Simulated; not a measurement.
# Calculated coordination and 113In quadrupole coupling for ZnIn2S4

Cell: a computed structure from the Materials Project (it need not be an observed phase).

Space group P-3m1 (No. 164); a = 3.9291, c = 28.2069 Å, γ = 120.00°.

```
site  Wyckoff  site symmetry       x       y       z
  Zn       2d            3m.  0.3333  0.6667  0.5364
 In3       2d            3m.  0.3333  0.6667  0.1245
 In5       2c            3m.  0.0000  0.0000  0.7323
  S7       2d            3m.  0.6667  0.3333  0.5554
  S8       2d            3m.  0.3333  0.6667  0.2100
  S9       2d            3m.  0.6667  0.3333  0.0839
 S12       2d            3m.  0.6667  0.3333  0.3104
```

One atom of each set is listed.

Method: Kohn–Sham DFT, PBE, plane waves and PAW, scalar-relativistic, 420 eV cutoff, Γ-centred 8×8×1 k-points, Fermi–Dirac smearing 0.02 eV.

Q(113In) = 761.0 mb.

Task: Rank these In sites by |C_Q|, smallest first.
A. In3: 4 S at 2.41–2.54 Å
B. In5: 6 S at 2.57–2.79 Å

Result: B (146 MHz, η = 0.00), A (181 MHz, η = 0.00).

An axis of threefold or higher order runs through In5 and In3, so V_zz lies along it and η is zero. Like point charges on the first shell alone (each adding as 1/d³) would give the same order.

Without spin–orbit coupling (the program notes it for In) the gradients can shift by some per cent, and by up to a factor of two, as the program warns. With a gap of 0.4 eV on this mesh, the gradients can still move by some per cent as the k-mesh gets denser.

Time and hardware: the run behind this (14 atoms in its input) took 17 s (wall time) on one thread of Intel Xeon 6975P-C (Granite Rapids). Command: `dft run input.yaml --threads 1 --pin off --max-ram 2560MiB --backend cpu --events-out ev --progress --plain --runs-dir out`. The host was shared, so the time is rough. The program was a development build.
